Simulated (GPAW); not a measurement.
The system is Au.

```xyz
1
Lattice="0.0000 2.0350 2.0350 2.0350 0.0000 2.0350 2.0350 2.0350 0.0000" Properties=species:S:1:pos:R:3 pbc="T T T"
Au    0.0000    0.0000    0.0000
```

```yaml
Program: GPAW 26.7.0
Task: relaxation of cell and atoms
Functional: BLYP
Dispersion: D3(BJ)
Potentials_or_basis: PAW data sets generated in the run's folder for this functional
Cutoff: 600 eV
Basis: pw
k_mesh: 11 × 11 × 11
Occupations: fermi-dirac, width 0.05 eV
Spin: no spin polarisation
```

At the start: pressure 10.0 GPa; volume 16.85 Å³/atom.

Where does the relaxation end?

Over 3 steps the energy falls by 28.9 meV/atom and the volume is 17.81 Å³/atom (+5.6 %); space group Fm-3m (No. 225, to 0.05 Å).

Step by step:
| step | energy change (eV) | largest force (eV/Å) | pressure (GPa) | volume (Å³) |
| --- | --- | --- | --- | --- |
| 1 | 0.0000 | 0.0000 | 10.01 | 16.85 |
| 2 | -0.0278 | 0.0000 | 1.70 | 17.63 |
| 3 | -0.0289 | 0.0000 | 0.17 | 17.81 |

Final structure:
```
Au
1.0
     0.00000    2.07260    2.07260
     2.07260    0.00000    2.07260
     2.07260    2.07260    0.00000
Au
1
Direct
  0.00000 0.00000 0.00000
```

Caveat: with this Au data set, volumes or pressures lay over 1.5 % or 2 GPa off other programs in two to four cells of ten; the real-space grid changes only in steps as the cell moves; pairwise dispersion overbinds metals, which lowers pressure and volume.

The BLYP+D3(BJ) cell relaxation behind this needed 36 s on one thread of Arm Neoverse V1. The host was shared with other jobs, which can slow a run.
